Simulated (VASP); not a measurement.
Something may be wrong with this VASP 6.6.1 calculation of Sr2HN.

Contents of run.py:

```python
from ase import Atoms
from ase.calculators.vasp import Vasp
from ase.dft.bandgap import bandgap

atoms = Atoms(
    ['Sr', 'Sr', 'N', 'H'],
    cell=[[1.9067488437, 1.1008619582, 6.302261], [-1.9067488437, 1.1008619582, 6.302261], [0.0, -2.2017239164, 6.302261]],
    scaled_positions=[[0.23874412, 0.23874412, 0.23874412], [0.76125588, 0.76125588, 0.76125588], [0.5, 0.5, 0.5], [0.0, 0.0, 0.0]],
    pbc=True,
)
calc = Vasp(
    directory='calc',
    xc='vdw-df',
    pp='PBE',
    setups='recommended',
    pp_version='54',
    prec='Accurate',
    encut=520,
    ediff=1e-07,
    ismear=-1,
    sigma=0.05,
    lreal=False,
    lasph=True,
    nelm=66,
    algo='Damped',
    isif=2,
    lwave=False,
    lcharg=True,
    lorbit=11,
    lsorbit=True,
    gga_compat=False,
    time=4.0,
    kpts=[6, 6, 6],
    gamma=True,
)
atoms.calc = calc

print('energy (eV):', atoms.get_potential_energy())
print('free energy (eV):', atoms.get_potential_energy(force_consistent=True))
efermi = calc.get_fermi_level()
print('Fermi level (eV):', efermi)
path = atoms.cell.bandpath(npoints=40, eps=1e-4)
print('path:', path.path)
calc.set(kpts=path.kpts, reciprocal=True, icharg=11, isym=0, lcharg=False)
calc.calculate(atoms)
print('gap on the path (eV):', bandgap(calc, efermi=efermi)[0])
print('direct gap on the path (eV):', bandgap(calc, efermi=efermi, direct=True)[0])
```

Potentials or basis: VASP PAW PBE potentials, release 54 (Sr_sv, N, H).

Command:

```console
$ python run.py
```

Output:

```text
<dir> UserWarning: vdW has been enabled, however no location for the vdw_kernel.bindat file has been specified. Set ASE_VASP_VDW environment variable to copy the vdW kernel.
  warnings.warn(
```

OUTCAR:

```text
ENCUT = 520.000000
   EDIFF = 1.00e-07
   GGA = RE
[... 219 lines left out ...]
  free energy    TOTEN  =       264.38434542 eV

  energy without entropy =      264.39261374  energy(sigma->0) =      264.38847958
```

Problem. How did it end, and where is the flaw?

Solution. The calculation hadn't finished when its time ran out. The input holds a flaw that was put in on purpose: damping step far too long (ALGO = Damped; TIME = 4).

Timing: the VASP run behind this (4 atoms in its input, one SCF iteration) was stopped at its time limit after 5 min of wall time on one MPI rank of AMD EPYC 7R43 (Zen 3). The host was shared with other jobs.
